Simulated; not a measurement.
**Y2Ti2O7: do the settings matter for the field gradients?**

This input was run with an electronic-structure code:

```yaml
crystal:
  lattice:
    - [0.0, 5.0493, 5.0493]
    - [5.0493, 0.0, 5.0493]
    - [5.0493, 5.0493, 0.0]
  atoms:
    - { symbol: "Y", position: [0.125, 0.125, 0.125] }
    - { symbol: "Y", position: [0.625, 0.125, 0.125] }
    - { symbol: "Y", position: [0.125, 0.125, 0.625] }
    - { symbol: "Y", position: [0.125, 0.625, 0.125] }
    - { symbol: Ti, position: [0.625, 0.625, 0.625] }
    - { symbol: Ti, position: [0.125, 0.625, 0.625] }
    - { symbol: Ti, position: [0.625, 0.625, 0.125] }
    - { symbol: Ti, position: [0.625, 0.125, 0.625] }
    - { symbol: O, position: [0.5497, 0.9503, 0.9503] }
    - { symbol: O, position: [0.7003, 0.2997, 0.7003] }
    - { symbol: O, position: [0.9503, 0.5497, 0.5497] }
    - { symbol: O, position: [0.2997, 0.7003, 0.2997] }
    - { symbol: O, position: [0.9503, 0.5497, 0.9503] }
    - { symbol: O, position: [0.7003, 0.7003, 0.2997] }
    - { symbol: O, position: [0.5497, 0.9503, 0.5497] }
    - { symbol: O, position: [0.2997, 0.2997, 0.7003] }
    - { symbol: O, position: [0.7003, 0.2997, 0.2997] }
    - { symbol: O, position: [0.9503, 0.9503, 0.5497] }
    - { symbol: O, position: [0.2997, 0.7003, 0.7003] }
    - { symbol: O, position: [0.5497, 0.5497, 0.9503] }
    - { symbol: O, position: [0.0, 0.0, 0.0] }
    - { symbol: O, position: [0.25, 0.25, 0.25] }
kpoints:
  mp_grid: { grid: [4, 4, 4] }
scf:
  occupations: { method: fermi_dirac, width: 0.02 }
  max_iter: 50
hamiltonian:
  xc: pbe
  pseudopotentials: { kind: paw }
output:
  forces: true
  stress: true
  populations: true
  efg:
    quadrupole_moments_barn: { Ti: 0.247, O: -0.02558 }
    contact_densities: true
total_charge: 0.5
```

```sh
dft run input.yaml --threads 1 --pin off --max-ram 2560MiB --backend cpu --events-out ev --progress --plain --runs-dir out
```

It converged. Of its output the block on the nuclei alone is shown, without the SCF iterations, energies, forces and stress (one atom of each set):

```
--- PAW observables at the nuclei: V_zz in 10²¹ V/m², potentials from the cell's mean, atoms counted from 1 ---
  atom   1  Y  V_zz =   -14.167200   η = 0.0000   by run symmetry: allowed
            electrostatic potential = -5716.292620 V   contact ρ = 443888.354848 e/Å³
  atom   5  Ti V_zz =    +3.368189   η = 0.0000   by run symmetry: allowed   C_q = +20.1163 MHz
            electrostatic potential = -2529.047978 V   contact ρ = 56793.602592 e/Å³
  atom   9  O  V_zz =    +0.173771   η = 0.5917   by run symmetry: allowed   C_q = -0.1075 MHz
            electrostatic potential = -626.385324 V   contact ρ = 2157.324935 e/Å³
  atom  21  O  V_zz =    -0.000000   η = 0.0000   by run symmetry: forbidden   C_q = +0.0000 MHz
            electrostatic potential = -626.138302 V   contact ρ = 2156.600112 e/Å³
```

Q: Can these gradients be trusted, and how do they compare with a run on standard settings?

A: No. Against the standard input the change is `total_charge`: not typed → 0.5; `scf.max_iter`: not typed → 50. A site carries the number of its first atom; V_zz in 10²¹ V/m².

```csv
site,V_zz standard,η standard,V_zz here,η here
Y,-13.60,0.00,-14.17,0.00
Ti,3.38,0.00,3.37,0.00
O9,0.94,0.11,0.17,0.59
```

The largest change of V_zz is on O9, from 0.94 to 0.17. In per cent, |V_zz| changes by +4 on Y, 0 on Ti, -81 on O (all sites that start above 0.5). On O9 V_xx and V_yy change places (or their axes turn by over 50°), so the two values of η hide a larger change. Sites without a gradient aren't listed. The changed cell holds a charge of +0.5 on a uniform background, so it isn't the neutral crystal. SCF iterations: 7 and 8. The changed input holds a charge that the system can't hold, so its numbers aren't properties of the crystal.

On the reference run: At this cell the principal stresses reach 5 GPa in size with PBE, which can matter for small gradients. The largest force is 0.7 eV/Å, so the atoms aren't at the calculated equilibrium and relaxing them would move these values. Without spin–orbit coupling (the program notes it for Y) the gradients can shift by some per cent, and by up to a factor of two, as the program warns.

Timing: of two timed runs behind this (inputs of 22 atoms), the shorter took 12 s of wall time and the longer 13 s, on one thread of Intel Xeon 6975P-C (Granite Rapids). The hosts were shared, so the times are rough. The program was a development build.
